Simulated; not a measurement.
**BaGaGeH, one cell by several methods**

```xyz
4
Lattice="4.3758 -0.0219 -0.0219 -2.2068 3.8005 -0.0080 -0.0263 -0.0263 5.2687" Properties=species:S:1:pos:R:3 pbc="T T T"
Ba   -0.0126    2.5264   -0.0126
Ga   -0.0145   -0.0145    2.9009
Ge    2.1698    1.2405    2.3342
H    -0.0233   -0.0233    4.6523
```

Atoms are numbered in the order listed.

The geometry is COD entry 4124024, unchecked; take it as a test cell. The listed cell was then made from it by scaling, straining or moving an atom.

Spin–orbit coupling is left out, though it moves levels of the heavy atoms by tenths of an eV or more.

Levels of theory: DFT, PBEsol, PAW with the program's default frozen-core files, scalar-relativistic; DFT, PBEsol, all-electron LAPW, scalar-relativistic.

For PAW: a Γ-centred 8×8×6 k mesh, Fermi–Dirac smearing of 0.02 eV, cutoff 420 eV, no spin polarisation; the PAW files were made with PBE, and the program remakes their frozen cores for this functional. LAPW targets a basis error of 1 meV/atom. The runs share mesh, smearing and spin set-up. Plane-wave (PAW) pressures include the program's estimate of the Pulay term.

Stress and pressure are positive in compression.

The change that made this cell: equal xy, yz and zx engineering shear strains of -1 %.

PAW results:

| quantity | PAW |
| --- | --- |
| pressure (GPa) | -2.72 |
| stress xx (GPa) | -2.89 |
| stress yy (GPa) | -2.57 |
| stress zz (GPa) | -2.69 |
| stress yz (GPa) | 0.35 |
| stress xz (GPa) | 0.19 |
| stress xy (GPa) | 0.28 |
| force on Ba1, x (eV/Å) | -0.014 |
| force on Ge3, y (eV/Å) | -0.019 |
| force on H4, z (eV/Å) | -0.021 |

Problem. What does all-electron LAPW give for the same quantities?

Solution. 
| quantity | LAPW |
| --- | --- |
| pressure (GPa) | -2.71 |
| stress xx (GPa) | -2.88 |
| stress yy (GPa) | -2.56 |
| stress zz (GPa) | -2.68 |
| stress yz (GPa) | 0.35 |
| stress xz (GPa) | 0.19 |
| stress xy (GPa) | 0.28 |
| force on Ba1, x (eV/Å) | -0.014 |
| force on Ge3, y (eV/Å) | -0.019 |
| force on H4, z (eV/Å) | -0.023 |

Time and hardware: of two timed runs behind this (inputs of 4 atoms), the shorter took 22 s of wall time and the longer 4.9 min, on one thread of Intel Xeon 6975P-C (Granite Rapids). Launch command: `dft run input.yaml --threads 1 --pin off --max-ram 4096MiB --backend cpu --events-out ev --progress --plain --runs-dir out`. The hosts were shared, and the program was a development build.
